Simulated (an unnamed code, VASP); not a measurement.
ZrO2: VASP beside the unnamed code

```
Zr O
1.0
     5.32456    0.00000    0.00000
     0.00000    5.09801    0.00000
     0.00000    0.00000    5.12793
Zr O
4 8
Cartesian
  0.1623 3.7436 3.8458
  2.8245 1.3544 3.8458
  5.1623 1.3544 1.2819
  2.5000 3.7436 1.2819
  1.2013 2.3735 2.5723
  1.9402 4.7675 3.0994
  4.6025 0.3305 3.0994
  3.8636 2.7245 2.5723
  0.7221 4.7675 0.5354
  4.1233 2.7245 0.0083
  3.3844 0.3305 0.5354
  1.4610 2.3735 0.0083
```

Alike in both runs: functional PBE; k mesh 4 × 6 × 6; occupations gaussian, width 0.02 eV; no spin polarisation.

The unnamed code relaxed the structure, and its values are those at the end. VASP's run is a single point on that final structure, the one shown.

```csv
,VASP,unnamed code
version,VASP 6.6.1,unnamed code
potentials or method,"VASP PAW PBE potentials, release 64 (Zr_sv, O)","scalar-relativistic, plane waves, PAW"
plane-wave cutoff (eV),520,420
valence electrons in the cell,96,96
```

The unnamed code gave:

- gap on the k mesh at the Fermi level (eV): 3.87
- least direct gap on the mesh (eV): 4.00
- pressure (GPa): 0.0
- rms of the force components (eV/Å): 0.000

Question: Estimate VASP's values.

Answer: gap on the k mesh at the Fermi level (eV): 3.86; least direct gap on the mesh (eV): 3.99; pressure (GPa): 0.3; rms of the force components (eV/Å): 0.009.

A k mesh can miss the band edges. As with any semilocal functional, this PBE gap is likely too small.

Run times:

- unnamed code: 27 s of wall time on 8 threads of an Intel Xeon 6975P-C (Granite Rapids), started by `dft run input.yaml --threads 8 --pin off --max-ram 22528MiB --backend cpu --events-out ev --progress --plain --runs-dir out`.

Each time is that of a single run on a host shared with other jobs, which can slow it. The unnamed code's time covers its whole relaxation, of 10 steps. The unnamed code was a development build. These times show the scale of the cost.
